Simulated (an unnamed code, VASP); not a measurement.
This is a calculation of TaS2 for VASP 6.6.1.

File INCAR:

```
SYSTEM = TaS2
ALGO = Normal
EDIFF = 1E-6
ENCUT = 520
GGA = PE
ISIF = 2
ISMEAR = 0
LASPH = .True.
LCHARG = .True.
LELF = .True.
LREAL = .False.
LVHAR = .True.
LWAVE = .False.
NBANDS = 18
NELM = 60
PREC = Accurate
SIGMA = 0.024
```

The input KPOINTS:

```
k-points
0
Gamma
  9 9 5
  0 0 0
```

File POSCAR:

```
TaS2
1.0
    3.3500000000      0.0000000000      0.0000000000
   -1.6750000000      2.9011851027      0.0000000000
    0.0000000000      0.0000000000      5.8600000000
Ta S
1 2
Direct
    0.0000000000      0.0000000000      0.0000000000
    0.6666666667      0.3333333333      0.7500000000
    0.3333333333      0.6666666667      0.2500000000
```

Potentials or basis: VASP PAW PBE potentials, release 64 (Ta_pv, S).

Launch:

```bash
$ cat potpaw_PBE.64/Ta_pv/POTCAR potpaw_PBE.64/S/POTCAR > POTCAR
$ mpirun -np 1 vasp_std > vasp.out
```

Problem. Set up the same calculation for the unnamed code. Potentials there: unnamed-code PAW.

Solution. As run (the cutoff follows the program's own potentials):

Contents of input.yaml:

```yaml
crystal:
  lattice:
    - [3.35, 0.0, 0.0]
    - [-1.675, 2.9011851027, 0.0]
    - [0.0, 0.0, 5.86]
  atoms:
    - { symbol: Ta, position: [0.0, 0.0, 0.0] }
    - { symbol: S, position: [0.6666666667, 0.3333333333, 0.75] }
    - { symbol: S, position: [0.3333333333, 0.6666666667, 0.25] }
hamiltonian:
  xc: pbe
  pseudopotentials: { kind: paw }
kpoints:
  mp_grid: { grid: [9, 9, 5] }
scf:
  occupations: { method: gaussian, width: 0.024 }
output:
  forces: true
  stress: true
  eigenvalues: true
```

Potentials or basis: unnamed-code PAW.

Run with:

```bash
$ dft run input.yaml --threads 2 --pin off --max-ram 5632MiB --backend cpu --events-out ev --progress --plain --runs-dir out
```

Both were run:

|  | VASP | unnamed code | unnamed code less VASP |
| --- | --- | --- | --- |
| gap on the k mesh at the Fermi level (eV) | none | none | - |
| pressure (GPa) | 9.1 | 9.1 | 0.00 |
| largest component of the traceless stress (GPa) | 3.41 | 3.34 | -0.069 |
| rms of the force components (eV/Å) | 0.595 | 0.589 | -0.0059 |

Atom by atom the forces differ by 0.006 eV/Å (rms over components). A gap of «none» marks a metal or a gap that the smearing closes. The two sets of potentials don't hold the same shells in valence.

Caveats: this functional lacks dispersion, which binds the layers, so the pressure and a relaxed spacing across them are unreliable; forces of over 1 eV/Å show positions far from the minimum, so gaps and moduli don't describe the material at rest. The runs have no spin-orbit coupling, so splittings on Ta are missing.

Run times:

- unnamed code: 2.9 s of wall time on 2 threads of an Intel Xeon at 2.5 GHz (Skylake/Cascade Lake), started by `dft run input.yaml --threads 2 --pin off --max-ram 5632MiB --backend cpu --events-out ev --progress --plain --runs-dir out`.

Each run was timed once on a shared host, so it is rough. A time includes anything else that the run computed. The unnamed code was a development build.
